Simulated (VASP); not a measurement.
Input of a VASP 6.6.1 run:

Contents of INCAR:

```
ALGO = Normal
EDIFF = 1E-6
ENCUT = 550
GGA = PE
ISIF = 2
ISMEAR = 0
LASPH = T
LCHARG = T
LELF = T
LREAL = F
LVHAR = T
LWAVE = F
NBANDS = 15
NELM = 80
PREC = Accurate
SIGMA = 0.05
```

KPOINTS

```
k-points
0
Gamma
  7 7 7
```

Contents of POSCAR:

```
RbCl
1.0
    3.9359705100      0.0000000000      0.0000000000
    0.0000000000      3.9359705100      0.0000000000
    0.0000000000      0.0000000000      3.9359705100
Rb Cl
1 1
Cartesian
    0.0000000000      0.0000000000      0.0000000000
    1.9679852550      1.9679852550      1.9679852550
```

Potentials or basis: VASP PAW PBE potentials, release 64 (Rb_sv_GW, Cl_GW).

Run with:

```sh
$ cat potpaw_PBE.64/Rb_sv_GW/POTCAR potpaw_PBE.64/Cl_GW/POTCAR > POTCAR
$ mpirun -np 1 vasp_std > vasp.out
```

(1) What does it give for the pressure?

(2) Estimate the band gap on the k mesh.

Answers

(1) 0.9 GPa.

(2) 4.99 eV, indirect (least direct gap 5.06 eV).

Caveat: an odd mesh through Γ misses points on the zone boundary, where band edges often lie.

The PBE single point behind this (2 atoms in its input) needed 24 s (wall time) on one MPI rank of Intel Xeon Platinum 8488C (Sapphire Rapids). The host was shared with other jobs, which can slow a run.
